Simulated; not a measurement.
Structure: LiAlH4 (I4_1/a) from a database of computed structures, at its r2SCAN+rVV10 minimum. The symmetry is I4_1/a (No. 88, tetragonal); a = 4.542 Å, c = 10.200 Å in the conventional setting, 8.77 Å³ an atom. Li has 8 H at 2.04–2.19 Å; Al has 4 H at 1.64 Å; H has 1 Al at 1.64 Å and 2 Li at 2.04–2.19 Å.

```cif
data_structure
_symmetry_space_group_name_H-M 'P 1'
_symmetry_Int_Tables_number 1
_cell_length_a 6.0271
_cell_length_b 6.0271
_cell_length_c 6.0271
_cell_angle_alpha 135.725
_cell_angle_beta 135.725
_cell_angle_gamma 64.406
_cell_volume 105.23
loop_
_atom_site_label
_atom_site_type_symbol
_atom_site_fract_x
_atom_site_fract_y
_atom_site_fract_z
_atom_site_occupancy
Li1 Li 0.25000 0.75000 0.50000 1
Li2 Li 0.50000 0.50000 0.00000 1
Al1 Al 0.75000 0.25000 0.50000 1
Al2 Al 0.00000 0.00000 0.00000 1
H1 H 0.57939 0.50790 0.42140 1
H2 H 0.08650 0.15799 0.57860 1
H3 H 0.90799 0.82939 0.57149 1
H4 H 0.25790 0.33650 0.42851 1
H5 H 0.17061 0.74210 0.07860 1
H6 H 0.66350 0.09201 0.92140 1
H7 H 0.84201 0.42061 0.92851 1
H8 H 0.49210 0.91350 0.07149 1
```

4 runs of a plane-wave code on this cell differ in the functional (and in the settings that go with it). Levels are in eV from each run's valence top; v1 is the last filled band, c1 the first empty one.

Run A, mean stress +1.2 GPa (compression positive):

| point | v5 | v3 | v1 | c1 | c2 | c3 |
| --- | --- | --- | --- | --- | --- | --- |
| Γ | -2.00 | -1.69 | 0.00 | 4.00 | 4.79 | 5.32 |
| X | -3.28 | -2.80 | -1.17 | 4.45 | 4.45 | 7.54 |
| P | -3.48 | -2.38 | -1.45 | 5.55 | 5.55 | 5.59 |
| N | -2.98 | -1.12 | -0.39 | 4.37 | 5.29 | 5.35 |
| M | -2.88 | -0.31 | -0.23 | 4.40 | 4.40 | 6.29 |
| S | -2.09 | -0.83 | -0.47 | 4.17 | 5.28 | 5.81 |

Run B, mean stress +0.3 GPa (compression positive):

| point | v5 | v3 | v1 | c1 | c2 | c3 |
| --- | --- | --- | --- | --- | --- | --- |
| Γ | -2.06 | -1.73 | 0.00 | 4.53 | 5.46 | 5.89 |
| X | -3.32 | -2.83 | -1.19 | 5.03 | 5.03 | 8.23 |
| P | -3.54 | -2.40 | -1.47 | 6.14 | 6.14 | 6.20 |
| N | -3.02 | -1.14 | -0.41 | 4.97 | 5.89 | 5.92 |
| M | -2.95 | -0.28 | -0.28 | 4.94 | 4.94 | 6.93 |
| S | -2.15 | -0.82 | -0.49 | 4.75 | 5.85 | 6.42 |

Run C, mean stress +0.3 GPa (compression positive):

| point | v5 | v3 | v1 | c1 | c2 | c3 |
| --- | --- | --- | --- | --- | --- | --- |
| Γ | -2.20 | -1.85 | 0.00 | 5.78 | 6.70 | 7.16 |
| X | -3.60 | -3.08 | -1.28 | 6.28 | 6.28 | 9.60 |
| P | -3.84 | -2.60 | -1.59 | 7.44 | 7.44 | 7.49 |
| N | -3.27 | -1.23 | -0.43 | 6.21 | 7.15 | 7.20 |
| M | -3.18 | -0.30 | -0.26 | 6.20 | 6.20 | 8.26 |
| S | -2.31 | -0.89 | -0.52 | 5.98 | 7.15 | 7.74 |

Run D, mean stress +0.3 GPa (compression positive):

| point | v5 | v3 | v1 | c1 | c2 | c3 |
| --- | --- | --- | --- | --- | --- | --- |
| Γ | -2.18 | -1.84 | 0.00 | 5.05 | 5.96 | 6.43 |
| X | -3.55 | -3.04 | -1.27 | 5.55 | 5.55 | 8.84 |
| P | -3.79 | -2.57 | -1.57 | 6.69 | 6.69 | 6.74 |
| N | -3.23 | -1.22 | -0.43 | 5.47 | 6.42 | 6.47 |
| M | -3.16 | -0.30 | -0.27 | 5.46 | 5.46 | 7.51 |
| S | -2.29 | -0.88 | -0.52 | 5.25 | 6.41 | 6.99 |

Q: Match the runs to PBE, r2SCAN, HSE06, PBE0.

A: A is PBE, B is r2SCAN, C is PBE0, D is HSE06. In order of the gap: PBE 3.98, r2SCAN 4.51, HSE06 5.03, PBE0 5.75 eV.

Spin-unpolarised throughout; all numbers are computed.

The stress of a hybrid is loosely converged in these runs.

The meshes of the hybrids are coarse, so their gaps aren't converged to the digits shown.

Run times: 6 timed runs behind this (inputs of 12 atoms) needed 9.3 to 46 s of wall time each (median 25 s), on one NVIDIA H100 GPU, with 2 threads of AMD EPYC 7R13 (Zen 3). For example: PBE band structure, 9.3 s; r2SCAN single point, 11 s; r2SCAN+rVV10 relaxation, 23 s; HSE06 single point, 37 s; PBE0 single point, 46 s. This isn't a like-for-like benchmark. The hosts were shared with other jobs. The program was a development build.
